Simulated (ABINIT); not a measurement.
Crystal: ZrRh.

```
Rh Zr
1.0
     3.28272    0.00000    0.00000
     0.00000    3.28272    0.00000
     0.00000    0.00000    3.28272
Rh Zr
1 1
Direct
  0.00000 0.00000 0.00000
  0.50000 0.50000 0.50000
```

The cell comes from a database or a generator and needn't be the stable form of this composition.

| Property | Result |
| --- | --- |
| Program | ABINIT 10.8.3 (patched build) |
| Task | single point |
| Functional | PBE |
| Potentials or basis | JTH PAW PBE v2.0 |
| Cutoff | 463 eV |
| k mesh | 8 × 8 × 8 |
| Occupations | fermi-dirac, width 0.05 eV |
| Spin | no spin polarisation |

On this cell: pressure 1.6 GPa; largest force zero by symmetry; band gap on the k mesh none (metal or under the smearing width).

The same run follows on a disturbed copy (atoms moved at random, drawn with an rms of 0.05 Å):

```
Rh Zr
1.0
     3.28272    0.00000    0.00000
     0.00000    3.28272    0.00000
     0.00000    0.00000    3.28272
Rh Zr
1 1
Cartesian
  0.0400 0.0144 -0.0040
  1.6606 1.6274 1.6434
```

Task: What changes?

Result: The energy (extrapolated to zero smearing) moves by +1.7 meV/atom; pressure 1.6 GPa; largest force 0.167 eV/Å; band gap on the k mesh none (metal or under the smearing width).

Forces on the atoms (eV/Å):
```
Rh  -0.098 -0.132  0.028
Zr   0.098  0.132 -0.028
```

Timing: of two timed runs behind this (PBE single point; inputs of 2 atoms), the shorter took 16 s of wall time and the longer 1.8 min, on one thread of Arm Neoverse V2. Launch command: `abinit run.abi > log 2>&1`. The hosts were shared with other jobs.
